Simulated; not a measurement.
## What moves the field gradients of CsB3H3?

Cell of run 1: a structure deposited in the COD, taken as it stands.

```cif
data_CsB3H3
_symmetry_space_group_name_H-M 'Fm-3m'
_symmetry_Int_Tables_number 225
_cell_length_a 9.5640
_cell_length_b 9.5640
_cell_length_c 9.5640
_cell_angle_alpha 90.000
_cell_angle_beta 90.000
_cell_angle_gamma 90.000
loop_
_atom_site_label
_atom_site_type_symbol
_atom_site_symmetry_multiplicity
_atom_site_Wyckoff_symbol
_atom_site_fract_x
_atom_site_fract_y
_atom_site_fract_z
Cs Cs 8 c 0.2500 0.2500 0.2500
B B 24 e 0.1274 0.5000 0.5000
H H 24 e 0.2435 0.5000 0.5000
```

One atom of each set is listed; the run and its k-mesh use a cell of 14 atoms with edges of 6.76, 6.76, 6.76 Å.

Relaxed positions (PBE, cell held):

Cs (0.2500, 0.2500, 0.2500)
B (0.1278, 0.5000, 0.5000)
H (0.2542, 0.5000, 0.5000)

All runs are DFT with the program (plane waves and PAW, scalar-relativistic unless spin–orbit coupling is named, Γ-centred meshes, Fermi–Dirac smearing where given) in this cell.

Run 1: PBE, gradients read without the response of the cores, atoms as given; 420 eV, 6×6×6 k-points, smearing 0.05 eV.
Run 2: PBE, gradients read without the response of the cores, atoms relaxed; 420 eV, 6×6×6 k-points, smearing 0.05 eV.
Run 3: r2SCAN, gradients read without the response of the cores, at the relaxed atoms; 500 eV, 6×6×6 k-points, smearing 0.05 eV.
Run 4: PBE with spin–orbit coupling, gradients read without the response of the cores, at the relaxed atoms; 420 eV, 6×6×6 k-points, smearing 0.05 eV.

```csv
run,B V_zz (η),H V_zz (η)
1,-0.77 (0.00),3.06 (0.00)
2,?,?
3,-0.43 (0.00),1.89 (0.00)
4,-0.45 (0.00),1.90 (0.00)
```

V_zz in 10²¹ V/m²; 2 of the 3 sets of like atoms are followed.

(1) Estimate the row of run 2.

## Answers

(1) B: -0.45 (0.00); H: 1.90 (0.00). It lies nearest to run 4, from whose tensors on these sites it differs by 0.00 at most (largest principal value of the difference). Taken one at a time, the positions of the atoms (as given or relaxed) move the tensors on these sites by up to 1.16 (largest principal value of the change, on H), the functional (r2SCAN with its higher cutoff) by 0.02 (B), spin–orbit coupling by 0.00.

In run 1 the atoms aren't at the calculated equilibrium (largest force 2.7 eV/Å). The cell isn't the equilibrium one in run 1 (calculated pressure 5 GPa), and the entry's cell may itself be off.

Run times: 4 timed runs behind this (inputs of 14 atoms) needed 7 to 49 s of wall time each, on one thread of Intel Xeon Platinum 8375C (Ice Lake). Launch command: `dft run input.yaml --threads 1 --pin off --max-ram 3072MiB --backend cpu --events-out ev --progress --plain --runs-dir out`. The hosts were shared, and the program was a development build.
